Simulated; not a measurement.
**Two states of GdTl$_{3}$**

```
Gd Tl
1.0
     4.69701    0.00000    0.00000
     0.00000    4.69701    0.00000
     0.00000    0.00000    9.39403
Gd Tl
2 6
Direct
  0.00000 0.00000 0.00000
  0.00000 0.00000 0.50000
  0.00000 0.50000 0.25000
  0.00000 0.50000 0.75000
  0.50000 0.00000 0.25000
  0.50000 0.00000 0.75000
  0.50000 0.50000 0.00000
  0.50000 0.50000 0.50000
```

The numbers come from plane-wave PAW DFT: PBE, 420 eV, 5×5×3 Γ-centred k points, fermi-dirac occupations (width 0.1 eV). Nothing was relaxed.

State A: Gd1 down, Gd2 up (collinear spin). State B: Gd1 up, Gd2 up (collinear spin).

Problem. Compare the two self-consistent states.

Solution. State A is lower by 3.4 meV an atom at zero smearing. So small a gap isn't resolved on this mesh where a state is a metal.

| state | free energy (meV/atom) | largest moment in a small sphere (μB) | net moment (μB/cell) | gap on mesh (eV) | pressure (GPa) | largest force (eV/Å) |
| --- | --- | --- | --- | --- | --- | --- |
| A | 0.0 | 7.00 | 0.00 | metal | 3.8 | 0.00 |
| B | 3.3 | 6.97 | 14.07 | metal | 3.9 | 0.00 |

Origin: a database entry at a rescaled volume. Caveats: f shells without a U or exact exchange are poorly placed.

Run times: of two timed runs behind this (inputs of 8 atoms), the shorter needed 83 s of wall time and the longer 5.2 min, on one thread (processor not recorded). The program was a development build.
